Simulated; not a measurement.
FeBiO3, 5 atoms in the cell. The structure is trigonal, space group R3 (No. 146). Conventional cell: a = 5.936 Å, b = 5.936 Å, c = 12.627 Å, α = 90.00°, β = 90.00°, γ = 120.00°. Bi (site symmetry 3) is surrounded by 3 O at 2.09 Å. Fe (site symmetry 3) has 3 O at 1.81 Å as nearest neighbours. Around O (site symmetry 1) lie 1 Fe at 1.81 Å. Measurements of this composition are mostly on another form, of space group No. 161.

- Program: an electronic-structure code
- Task: relaxation of cell and atoms
- Functional: PBE
- Potentials or basis: built-in PAW
- Cutoff: 420 eV (not typed: the program's choice for these potentials)
- k mesh: 6 × 6 × 6
- Occupations: fermi-dirac, width 0.05 eV
- Spin: collinear spin, ferromagnetic start
- Starting moments: [0.0, 3.0, 0.0, 0.0, 0.0] μB

Potentials or basis: built-in PAW.

Command:

```console
$ dft run input.yaml --threads 2 --pin off --max-ram 5632MiB --backend cpu --events-out ev --progress --plain --runs-dir out
```

Hardware: 2 threads of Intel(R) Xeon(R) Processor @ 2.70GHz, with other jobs on the host.

Question: How long does it take, and how much memory?

Answer: It took 4.1 min on 2 threads of Intel(R) Xeon(R) Processor @ 2.70GHz, with other jobs on the host, peak memory 0.61 GiB. Counts: scf iterations 86, plane waves 2553, k points 40, bands 32, ion steps 9.
